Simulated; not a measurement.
**How much do the gradients of LaH₃O₃ depend on the method?**

Cell: a Materials Project structure (computed, not necessarily an observed phase), atoms as given.

```cif
data_LaH3O3
_symmetry_space_group_name_H-M 'P6_3'
_symmetry_Int_Tables_number 173
_cell_length_a 6.5145
_cell_length_b 6.5145
_cell_length_c 3.8346
_cell_angle_alpha 90.000
_cell_angle_beta 90.000
_cell_angle_gamma 120.000
loop_
_atom_site_label
_atom_site_type_symbol
_atom_site_symmetry_multiplicity
_atom_site_Wyckoff_symbol
_atom_site_fract_x
_atom_site_fract_y
_atom_site_fract_z
La La 2 b 0.3333 0.6667 0.3166
H H 6 c 0.8678 0.7249 0.3495
O O 6 c 0.9195 0.6115 0.3062
```

One atom of each set is listed.

First run. Computed with an electronic-structure code: DFT, PBE, plane waves and PAW, scalar-relativistic, 420 eV cutoff, Γ-centred 4×4×6 k-points, Fermi–Dirac smearing 0.02 eV.

```json
{"site": "La", "V_zz (10²¹ V/m²)": "-3.96", "η": "0.00"}
{"site": "H", "V_zz (10²¹ V/m²)": "4.47", "η": "0.01"}
{"site": "O", "V_zz (10²¹ V/m²)": "12.33", "η": "0.07"}
```

Second run. The same atoms and settings, except that the functional is r2SCAN and the cutoff is 500 eV.

Question: Given the first result, estimate the second.

Answer: 

```csv
site,V_zz,η,change of V_zz
La,-3.96,0.00,0.00
H,4.40,0.01,-0.07
O,13.00,0.07,+0.67
```

The largest change of V_zz is on O, from 12.33 to 13.00. In per cent, |V_zz| changes by 0 on La, -2 on H, +5 on O (all sites that start above 0.5).

Without spin–orbit coupling (the program notes it for La) the gradients can shift by some per cent, and by up to a factor of two, as the program warns.

Run times: of two timed runs behind this (inputs of 14 atoms), the shorter took 17 s of wall time and the longer 37 s, on one thread of Arm Neoverse V1. Launch command: `dft run input.yaml --threads 1 --pin off --max-ram 2560MiB --backend cpu --events-out ev --progress --plain --runs-dir out`. The hosts were shared, and the program was a development build.
